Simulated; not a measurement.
# Au on a Si site in Si

The calculation used DFT PBE, scalar-relativistic, plane waves, PAW. Run with 420 eV cutoff, 2×2×2 k-mesh, Gaussian smearing of 0.01 eV, collinear spin in charge 0 alone.

Host crystal, relaxed:

```yaml
crystal:
  lattice:
    - [0.00000, 2.73505, 2.73505]
    - [2.73505, 0.00000, 2.73505]
    - [2.73505, 2.73505, 0.00000]
  atoms:
    - { symbol: Si, position: [0.75000, 0.75000, 0.75000] }
    - { symbol: Si, position: [0.50000, 0.50000, 0.50000] }
```

Supercell of 16 atoms, rows in host cell vectors: 0 -2 2; 0 0 2; -2 0 2. Atoms relax at the host's cell from a start displaced at random by 0.06 Å near the defect, so other minima may exist. The cell is small, so energies carry finite-size errors of tenths of an eV. The host's Kohn–Sham gap is 0.61 eV. Atoms are taken from and returned to the elements' standard states. Charged cells are corrected for image charges with the computed static dielectric tensor (mean 13.0) and aligned with the host's potential at far atoms (alignment terms reach 0.63 eV). No band-filling term is added, and the Fermi level counts from the host's valence band top.

Spin-orbit coupling is left out, which matters for the bands and energies of heavy elements.

Defect: Au on a Si site at (0.750, 0.750, 0.750) of the host cell.

Task: What is the formation energy of the neutral defect?

Result: 0.22 eV.

Task: Does the neutral defect carry a moment, and how do its surroundings relax?

Result: It changes the cell's moment by 0.25 μB (a fraction, from partly filled bands). The nearest neighbours before are 4 Si at 2.37 Å; after relaxation the atoms near the site are 4 Si at 2.42 Å; the largest move is 0.06 Å.

Task: Charges +1, 0, -1 were computed. Which is stable where in the gap?

Result: Among the charges computed the stable one is +1 at the valence band top, changing to 0 at 0.18 eV. In charge -1 the extra carrier would gain by moving to a band edge of the host, so it isn't bound in the gap. In charge +1, 0, -1 the cell has partly filled bands: a level of the defect may be part filled, the carrier may sit in the host's bands, or levels may cross between the k points, so transitions that involve it are doubtful. Levels between neighbouring charges: (+1/0) 0.18 eV, (0/-1) 0.97 eV.

Cost: 4 runs of about 6.9 core-minutes in all, on Intel Xeon Processor @ 2.10GHz (Emerald Rapids) (shared hosts).